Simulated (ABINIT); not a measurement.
The system is MnSe.

```
Se Mn
1.0
     0.00000    2.73429    2.73429
     2.73429    0.00000    2.73429
     2.73429    2.73429    0.00000
Se Mn
1 1
Direct
  0.50000 0.50000 0.50000
  0.00000 0.00000 0.00000
```

The cell is a database's computed one.

| Quantity | Value |
| --- | --- |
| Program | ABINIT 10.8.3 (patched build) |
| Task | relaxation of cell and atoms |
| Functional | PBEsol |
| Potentials or basis | PseudoDojo NC SR PBEsol v0.4.1 standard |
| Cutoff | 1306 eV |
| k mesh | 6 × 6 × 6 |
| Occupations | fermi-dirac, width 0.05 eV |
| Spin | collinear spin, ferromagnetic start |
| Starting moments | [0.0, 4.0] μB |

At the start: pressure -6.2 GPa; volume 20.44 Å³/atom.

Q: How do energy, volume and symmetry change on relaxing?

A: Over 6 steps the energy falls by 52.1 meV/atom and the volume is 18.17 Å³/atom (-11.1 %); space group Fm-3m (No. 225, to 0.05 Å); moment 4.45 μB per cell.

Step by step:
| step | energy change (eV) | largest force (eV/Å) | pressure (GPa) | volume (Å³) |
| --- | --- | --- | --- | --- |
| 1 | 0.0000 | 0.0000 | -6.24 | 40.89 |
| 2 | -0.0285 | 0.0000 | -5.51 | 40.11 |
| 3 | -0.0964 | 0.0000 | 2.61 | 35.35 |
| 4 | -0.1032 | 0.0000 | -0.89 | 36.71 |
| 5 | -0.1043 | 0.0000 | -0.05 | 36.36 |
| 6 | -0.1043 | 0.0000 | 0.00 | 36.34 |

Final structure:
```yaml
crystal:
  lattice:
    - [0.00000, 2.62885, 2.62885]
    - [2.62885, 0.00000, 2.62885]
    - [2.62885, 2.62885, 0.00000]
  atoms:
    - { symbol: Se, position: [0.50000, 0.50000, 0.50000] }
    - { symbol: Mn, position: [0.00000, 0.00000, 0.00000] }
```

Caveat: a cell with one magnetic atom can't hold antiferromagnetic order, which such compounds often take.

Time and hardware: the PBEsol cell relaxation behind this (2 atoms in its input) took 24 min of wall time on one thread of AMD EPYC 7R43 (Zen 3). Launch command: `abinit run.abi > log 2>&1`. The host was shared with other jobs, which can slow a run.
